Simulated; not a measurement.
## Notes on RbAgO

```
CELL_PARAMETERS angstrom
0.00000 0.00000 5.85568
5.09844 -5.09844 2.92784
5.09844 5.09844 -2.92784
ATOMIC_POSITIONS crystal
O 0.24200 0.78360 0.78360
O 0.97440 0.78360 0.21640
O 0.24200 0.21640 0.21640
O 0.54160 0.21640 0.78360
Ag 0.10480 0.50000 0.20960
Ag 0.39520 0.20960 0.50000
Ag 0.39520 0.50000 0.79040
Ag 0.10480 0.79040 0.50000
Rb 0.75540 0.18510 0.18510
Rb 0.05950 0.18510 0.81490
Rb 0.75540 0.81490 0.81490
Rb 0.42970 0.81490 0.18510
```

Method: PBE, no spin polarisation; PAW, plane waves to 420 eV, 7×7×7 Γ-centred mesh, fermi-dirac occupations (width 0.1468 eV), atoms fixed.

Formation energy: -0.77 eV an atom against the elements' usual phases (free molecules for gases, crystals otherwise, with no correction for O₂ or N₂), so it is bound against them; other compounds may still compete. Relaxing would lower it.
Forces: The largest is on O2 (and as large on other atoms): 0.46 eV/Å, components (0.00, -0.45, -0.07). It makes 133° with the line to a nearest neighbour, Ag5 at 2.05 Å.
Charges: Bader charges in e: Rb +0.80, Ag +0.29, O -1.10. In the mean Rb gives up most and O takes most.
Electronic structure: The gap is 1.36 eV, indirect (the least direct gap found is 1.37 eV).
Band edges: Within 0.7 eV of the edges, the states project mainly on O p (59 %) and Ag d (29 %) below the gap and on Rb s (49 %), O p (15 %) and Ag d (12 %) above it.

Origin: a database entry at a rescaled volume.

Timing: the run behind this (12 atoms in its input) took 4.9 min (wall time) on one thread (processor not recorded). The program was a development build.
